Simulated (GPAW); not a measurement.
Set up this calculation in GPAW 26.7.0, as an ASE script.

```
Task                : band structure
Functional          : revPBE
Potentials or basis : the program's PAW data sets (release 1.2.1) made for this functional
Cutoff              : 800 eV
Basis               : pw
k mesh              : 7 × 7 × 4
Occupations         : fermi-dirac, width 0.05 eV
Spin                : no spin polarisation
Maxiter             : 150
Band path           : GMKGALHA,LM,KH
Band points         : 100
```

The system is MgAl2C2.

```
Al Mg C
1.0
     3.37700    0.00000    0.00000
    -1.68850    2.92457    0.00000
     0.00000    0.00000    5.81700
Al Mg C
2 1 2
Direct
  0.66667 0.33333 0.62270
  0.33333 0.66667 0.37730
  0.00000 0.00000 0.00000
  0.66667 0.33333 0.26540
  0.33333 0.66667 0.73460
```

One way to write it, as run:

run.py

```python
from ase import Atoms
from ase.dft.bandgap import bandgap
from ase.io import write
from ase.units import GPa
from gpaw import GPAW, PW

atoms = Atoms(['Al', 'Al', 'Mg', 'C', 'C'],
              cell=[[3.377, 0.0, 0.0],
                    [-1.6885, 2.9245677886, 0.0],
                    [0.0, 0.0, 5.817]],
              scaled_positions=[[0.6666666667, 0.3333333333, 0.6227],
                                [0.3333333333, 0.6666666667, 0.3773],
                                [0.0, 0.0, 0.0],
                                [0.6666666667, 0.3333333333, 0.2654],
                                [0.3333333333, 0.6666666667, 0.7346]],
              pbc=True)

calc = GPAW(mode=PW(800),
            xc='revPBE',
            kpts={'size': (7, 7, 4), 'gamma': True},
            occupations={'name': 'fermi-dirac', 'width': 0.05},
            nbands=24,
            convergence={'density': 1e-05, 'energy': 1e-05},
            maxiter=150,
            txt='gpaw.txt')
atoms.calc = calc
energy = atoms.get_potential_energy()
forces = atoms.get_forces()
stress = atoms.get_stress()
calc.write('gs.gpw')
write('result.traj', atoms)
print(f'Energy: {energy:.6f} eV')
print('Forces (eV/A):')
print(forces.round(4))
print('Stress (GPa):', (stress / GPa).round(3))
print('Fermi level:', round(calc.get_fermi_level(), 4), 'eV')
print(f'Gap: {bandgap(calc)[0]:.4f} eV, direct: {bandgap(calc, direct=True)[0]:.4f} eV')

path = atoms.cell.bandpath('GMKGALHA,LM,KH', npoints=100, eps=1e-4)
bs_calc = calc.fixed_density(kpts=path, symmetry='off', nbands=37,
                             convergence={'bands': 'CBM+6.0', 'eigenstates': 1e-6}, txt='bands.txt')
bs = bs_calc.band_structure()
bs.write('bs.json')
print(f'Gap on the path: {bandgap(bs_calc)[0]:.4f} eV')
```

Potentials or basis: the program's PAW data sets (release 1.2.1) made for this functional, pw.

Launch:

```sh
$ OMP_NUM_THREADS=1 python run.py
```

It gave:

```yaml
Pressure: 6.0 GPa
Largest_force: 3.123 eV/Å
Band_gap_on_the_k_mesh: 1.66 eV, indirect (least direct gap 2.57 eV)
Band_gap_along_the_path: 1.60 eV, indirect (least direct gap 2.61 eV)
```

Caveat: forces of over 1 eV/Å show positions far from the minimum, so gaps and moduli don't describe the material at rest.

It took 100 s on 1 thread of AMD EPYC 7R43 64-Core Processor (Zen 3), with other jobs on the host, peak memory 0.51 GiB.
